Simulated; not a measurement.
GaP: Mg on a Ga site

These are results of an electronic-structure code, DFT PBE, scalar-relativistic, plane waves, PAW, not measurements. (420 eV cutoff, 2×2×2 k-mesh, Gaussian smearing of 0.01 eV, collinear spin in charge 0 alone)

Host crystal, relaxed:

```
CELL_PARAMETERS angstrom
0.00000 2.75256 2.75256
2.75256 0.00000 2.75256
2.75256 2.75256 0.00000
ATOMIC_POSITIONS crystal
Ga 0.00000 0.00000 0.00000
P 0.75000 0.75000 0.75000
```

Supercell of 16 atoms, rows in host cell vectors: 0 -2 2; 0 0 2; -2 0 2. Atoms relax at the host's cell from a start displaced at random by 0.06 Å near the defect, so other minima may exist. The cell is small, so energies carry finite-size errors of tenths of an eV. The host's Kohn–Sham gap is 1.58 eV. Atoms are taken from and returned to the elements' standard states. Charged cells are corrected for image charges with the computed static dielectric tensor (mean 12.9) and aligned with the host's potential at far atoms (alignment terms reach 0.19 eV; the program doubts the alignment in some charges, where it is up to 0.19 eV). No band-filling term is added, and the Fermi level counts from the host's valence band top.

Defect: Mg on a Ga site set at (0.000, 0.000, 0.000) of the host cell. Before relaxation its nearest neighbours are 4 P at 2.38 Å.

```json
{"charge": "0", "E_f at the valence band top (eV)": "0.68", "over the neutral state (eV)": "0.00", "moment (μB)": "0.25", "largest move (Å)": "0.10", "atoms near the site": "3 P at 2.44 Å, 1 P at 2.47 Å"}
{"charge": "-1", "E_f at the valence band top (eV)": "0.99", "over the neutral state (eV)": "0.31", "moment (μB)": "0.00", "largest move (Å)": "0.05", "atoms near the site": "3 P at 2.42 Å, 1 P at 2.43 Å"}
```

Among the charges computed the stable one is 0 at the valence band top, changing to -1 at 0.31 eV. In charge 0 the cell has partly filled bands: a level of the defect may be part filled, the carrier may sit in the host's bands, or levels may cross between the k points, so transitions that involve it are doubtful. Fractional moments come from partly filled bands of the small cell.

Cost: 3 runs of about 16 core-minutes in all, on Intel Xeon Processor @ 2.70GHz (shared hosts).